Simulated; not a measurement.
Wanted: the native input for a run.

```yaml
Task: relaxation of cell and atoms
Functional: PBEsol
Potentials_or_basis: all-electron LAPW, scalar-relativistic
Basis_error_allowed: 0.002 eV/atom
k_mesh: 7 × 7 × 7
Occupations: fermi-dirac, width 0.05 eV
Spin: collinear spin, ferromagnetic start
Starting_moments: "[0.0, 0.0, 0.0, 4.0] μB"
Target_pressure: 20 GPa
```

MnPt3:

```
Pt Mn
1.0
     3.90000    0.00000    0.00000
     0.00000    3.90000    0.00000
     0.00000    0.00000    3.90000
Pt Mn
3 1
Cartesian
  1.9500 1.9500 0.0000
  1.9500 0.0000 1.9500
  0.0000 1.9500 1.9500
  0.0000 0.0000 0.0000
```

The input as run:

input.yaml

```yaml
crystal:
  lattice:
    - [3.9, 0.0, 0.0]
    - [0.0, 3.9, 0.0]
    - [0.0, 0.0, 3.9]
  atoms:
    - { symbol: Pt, position: [0.5, 0.5, 0.0] }
    - { symbol: Pt, position: [0.5, 0.0, 0.5] }
    - { symbol: Pt, position: [0.0, 0.5, 0.5] }
    - { symbol: Mn, position: [0.0, 0.0, 0.0], spin: 4.0 }
kpoints:
  mp_grid: { grid: [7, 7, 7] }
scf:
  occupations: { method: fermi_dirac, width: 0.05 }
hamiltonian:
  xc: pbesol
  pseudopotentials: { kind: all_electron, lapw: { basis_error: 0.002 } }
magnetization:
  spin_polarized: true
output:
  forces: true
  stress: true
relax:
  f_tol: 0.005
  max_steps: 60
  cell: { p_target: 20 }
```

Potentials or basis: all-electron LAPW, scalar-relativistic.

Launch:

```sh
$ dft run input.yaml --threads 4 --pin off --max-ram 12288MiB --backend cpu --events-out ev --progress --plain --runs-dir out
```

Results of the run:

```
Relaxed volume                                         : 13.59 Å³/atom
Relaxed cell                                           : a = 3.788 Å, b = 3.788 Å, c = 3.788 Å, α = 90.00°, β = 90.00°, γ = 90.00°
Space group after relaxing (to 0.05 Å)                 : Pm-3m (No. 221)
Energy change on relaxing (the enthalpy is what falls) : +50.1 meV/atom
Ionic steps                                            : 6
Pressure after relaxing                                : 20.0 GPa
Net moment                                             : 4.14 μB per cell
Absolute moment                                        : 4.31 μB per cell
Site moments                                           : Pt +0.17; Mn +3.63 μB
```

Run time: 83 s on 4 threads of Arm Neoverse V2 (shared host), peak memory 0.84 GiB.
